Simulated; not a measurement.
**LuN (Fm-3m): short molecular-dynamics run**

How do the atoms of LuN (Fm-3m) move over a short run? Aim: a short molecular-dynamics run, for LuN (Fm-3m), run from a script.

Computed with an electronic-structure code, driven from Python. Level of theory: DFT PBEsol, plane waves, PAW.

## (1) Starting point

The structure is cubic, space group Fm-3m (No. 225). The conventional cell has a = 4.766 Å, b = 4.766 Å, c = 4.766 Å, α = 90.00°, β = 90.00°, γ = 90.00°. Lu (site symmetry m-3m) has 6 N at 2.38 Å as nearest neighbours. N (site symmetry m-3m) has 6 Lu at 2.38 Å as nearest neighbours.

No structure file is read: the coordinates are typed or built in the script.

## (2) Script

Contents of lun_md.py:

```python
"""Short molecular dynamics of LuN."""

import argparse
import json

import dft
import matplotlib.pyplot as plt
import numpy as np

parser = argparse.ArgumentParser(description="Short molecular dynamics of LuN.")
parser.add_argument("--xc", default="pbesol", help="exchange-correlation functional")
parser.add_argument("--n-steps", type=int, required=True, help="steps of dynamics")
parser.add_argument("--temperature-k", type=int, default=500, help="temperature (K)")
args = parser.parse_args()

xtal = (
    dft.Lattice.fcc(4.766)
    .space_group(225)
    .atom("Lu", (0.0, 0.0, 0.0))
    .atom("N", (0.5, 0.0, 0.0))
    .primitive()
)

# a coarse mesh keeps each step cheap
calculation = (
    xtal.supercell(2, 2, 1).calculation()
    .scf(lower_state_search="light")
    .mixing("anderson", preconditioner="local_kerker")
    .functional(args.xc)
    .occupations(dft.OccupationsMethod.FIXED)
    .kpoints(2, shift=0.5)
    .md("nve", timestep=1.0, steps=args.n_steps, temperature=args.temperature_k, initial_velocities="maxwell_boltzmann", seed=126)
)
outcome = calculation.run(threads=1, pin="off", events_out="events.ndjson")
with open("events.ndjson") as stream:
    events = [json.loads(line) for line in stream]
steps = [e["data"] for e in events if e["event"] == "md_step"]
r = outcome.report

for s in steps[::1]:
    print("%3d %7.1f fs  total %.4f eV  T %6.1f K" % (s["step"], s["time_fs"], s["lagrangian_ev"] + s["e_kin_ev"], s["temperature_k"]))

temperature = np.array([s["temperature_k"] for s in steps])
print(f"mean temperature of the second half {temperature[len(steps) // 2 :].mean():.1f} K")

time = [s["time_fs"] for s in steps]
fig, ax = plt.subplots(figsize=(5, 3))
ax.plot(time, [s["lagrangian_ev"] - steps[0]["lagrangian_ev"] for s in steps], label="potential")
ax.plot(time, [s["e_kin_ev"] for s in steps], label="kinetic")
ax.set(xlabel="time (fs)", ylabel="energy (eV)")
ax.legend()
fig.tight_layout()
fig.savefig("md.png", dpi=100)

track = np.array([s["positions_ang"] for s in steps])
names = np.array([site.symbol for site in outcome.lattice.sites])
for name in sorted(set(names)):
    msd = ((track[:, names == name] - track[0, names == name]) ** 2).sum(axis=2).mean(axis=1)
    print(f"mean square displacement of {name} (A^2):", np.round(msd[:: max(len(msd) // 6, 1)], 4))

with open("trajectory.xyz", "w") as handle:
    for s in steps[::5]:
        handle.write(f"{len(s['positions_ang'])}\nt = {s['time_fs']} fs\n")
        for site, xyz in zip(outcome.lattice.sites, s["positions_ang"]):
            handle.write("{} {:.4f} {:.4f} {:.4f}\n".format(site.symbol, *xyz))
```

## (3) Running it

Launch:

```bash
$ python lun_md.py --n-steps 15
```

Standard output:

```text
DeckWarning: md: disabling space-group detection — thermal motion breaks the input geometry's symmetry, so no spatial operation reduces the k-mesh or symmetrises the density; time reversal is kept, so that k and −k are solved as one point where they differ and the mesh holds both, and exact exchange and, on two spinor components, a DFT+U term hold to it where the run has them: on two components no moment then forms, and a state that bears one, which a typed moment (crystal.atoms[].spin; refused beside efield: under a hybrid functional) reaches, can lie lower, under hf by electronvolts; crystal.symmetry.detect: false (a key that needs symmetry detection or time reversal refuses this as the [...]
DeckWarning: basis.ecutwfc = 420 eV, auto-derived from the records' recommended cutoffs: set by Lu (normal level)
  0     0.0 fs  total -59975.4121 eV  T  500.0 K
  1     1.0 fs  total -59975.4121 eV  T  499.0 K
  2     2.0 fs  total -59975.4121 eV  T  495.9 K
  3     3.0 fs  total -59975.4121 eV  T  490.9 K
  4     4.0 fs  total -59975.4121 eV  T  484.1 K
  5     5.0 fs  total -59975.4121 eV  T  475.5 K
  6     6.0 fs  total -59975.4121 eV  T  465.5 K
  7     7.0 fs  total -59975.4120 eV  T  454.1 K
  8     8.0 fs  total -59975.4120 eV  T  441.6 K
  9     9.0 fs  total -59975.4120 eV  T  428.4 K
 10    10.0 fs  total -59975.4120 eV  T  414.6 K
 11    11.0 fs  total -59975.4120 eV  T  400.5 K
 12    12.0 fs  total -59975.4120 eV  T  386.3 K
 13    13.0 fs  total -59975.4120 eV  T  372.3 K
 14    14.0 fs  total -59975.4119 eV  T  358.7 K
 15    15.0 fs  total -59975.4119 eV  T  345.7 K
mean temperature of the second half 393.5 K
mean square displacement of Lu (A^2): [0.     0.     0.0001 0.0003 0.0006 0.0009 0.0012 0.0017]
mean square displacement of N (A^2): [0.     0.0002 0.0007 0.0015 0.0025 0.0037 0.0049 0.0061]
```

(Warnings from the package without file and line, shortened.)

Wall time 63 s (1 thread of Arm Neoverse V1, shared host); peak memory 0.46 GiB.

It wrote trajectory.xyz:

```xyz
8
t = 0.0 fs
Lu 0.0000 0.0000 0.0000
N 2.3830 2.3830 2.3830
Lu 2.3830 0.0000 2.3830
N 4.7660 2.3830 4.7660
Lu 0.0000 2.3830 2.3830
N 2.3830 4.7660 4.7660
Lu 2.3830 2.3830 4.7660
N 4.7660 4.7660 7.1490
8
t = 5.0 fs
Lu 0.0029 0.0149 0.0062
N 2.4091 2.3704 2.3719
Lu 2.3929 -0.0028 2.3714
N 4.7662 2.3997 4.7428
Lu -0.0071 2.3827 2.3852
N 2.3801 4.7674 4.7415
Lu 2.3766 2.3703 4.7770
N 4.7503 4.7704 7.1093
8
t = 10.0 fs
Lu 0.0059 0.0297 0.0122
N 2.4303 2.3611 2.3595
Lu 2.4026 -0.0054 2.3599
N 4.7677 2.4131 4.7229
Lu -0.0139 2.3823 2.3875
N 2.3770 4.7696 4.7179
Lu 2.3702 2.3578 4.7876
N 4.7384 4.7730 7.0744
8
t = 15.0 fs
Lu 0.0088 0.0443 0.0180
N 2.4428 2.3578 2.3448
Lu 2.4119 -0.0077 2.3485
N 4.7712 2.4204 4.7088
Lu -0.0204 2.3817 2.3896
N 2.3738 4.7731 4.6967
Lu 2.3640 2.3456 4.7971
N 4.7329 4.7727 7.0485
```

## (4) What the script built

The run starts from these 8 atoms:

```xyz
8
Lattice="0.000 4.766 4.766 4.766 0.000 4.766 2.383 2.383 0.000" Properties=species:S:1:pos:R:3 pbc="T T T"
Lu    0.000    0.000    0.000
N     2.383    2.383    2.383
Lu    2.383    0.000    2.383
N     4.766    2.383    4.766
Lu    0.000    2.383    2.383
N     2.383    4.766    4.766
Lu    2.383    2.383    4.766
N     4.766    4.766    7.149
```

## (5) What the engine kept of the run

From the engine's report, whether the script printed it or not:

```
                                                                  item         value
                                                     SCF cycles in all            83
                                                       k-points solved             4
                                                           plane waves          2143
                                                                 bands            72
                                                     valence electrons           120
                                                      free energy (eV)  -59975.72472
                                                      Fermi level (eV)        15.644
lowest empty less highest filled level on the mesh, by band count (eV)         2.588
```

## (6) The trajectory

Step by step:

```
time (fs)  T (K)  change of potential energy (meV/atom)  change of conserved energy (meV/atom)  mean square move (Å²)
      0.0    500                                    0.0                                   0.00                 0.0000
      1.0    499                                    0.1                                   0.00                 0.0000
      2.0    496                                    0.5                                   0.00                 0.0001
      3.0    491                                    1.0                                   0.00                 0.0002
      4.0    484                                    1.8                                   0.00                 0.0004
      5.0    476                                    2.8                                   0.00                 0.0006
      6.0    465                                    3.9                                   0.01                 0.0009
      7.0    454                                    5.2                                   0.01                 0.0012
      8.0    442                                    6.6                                   0.01                 0.0015
      9.0    428                                    8.1                                   0.01                 0.0019
     10.0    415                                    9.7                                   0.01                 0.0023
     11.0    400                                   11.3                                   0.01                 0.0027
     12.0    386                                   12.9                                   0.02                 0.0031
     13.0    372                                   14.5                                   0.02                 0.0035
     14.0    359                                   16.0                                   0.02                 0.0039
     15.0    346                                   17.5                                   0.02                 0.0043
```

Positions (Å) and forces (eV/Å) at 15.0 fs:

```xyz
8
Lattice="0.000 4.766 4.766 4.766 0.000 4.766 2.383 2.383 0.000" Properties=species:S:1:pos:R:3:forces:R:3 pbc="T T T"
Lu    0.009    0.044    0.018   -0.002   -0.303   -0.272
N     2.443    2.358    2.345   -0.609    0.407   -0.116
Lu    2.412   -0.008    2.349   -0.472    0.332    0.168
N     4.771    2.420    4.709    0.117   -0.441    0.409
Lu   -0.020    2.382    2.390    0.380   -0.243   -0.055
N     2.374    4.773    4.697    0.019    0.071    0.257
Lu    2.364    2.346    4.797    0.098    0.360   -1.104
N     4.733    4.773    7.048    0.469   -0.184    0.712
```

## (7) Summary of results

| quantity | value |
| --- | --- |
| free energy | -59975.7247 eV (of the supercell) |
| length of the run | 15 steps, 15 fs |
| mean temperature, second half | 394 K |
| farthest move | 0.11 Å |
| largest change of the conserved energy | 0.02 meV/atom |

The conserved energy stays within 0.02 meV/atom, so the time step holds. A run of 15 fs is far too short for averages. Energy and stress may still move on a finer k-point mesh. A small cell, a coarse mesh and a very short run: it shows the set-up and gives no equilibrium averages.
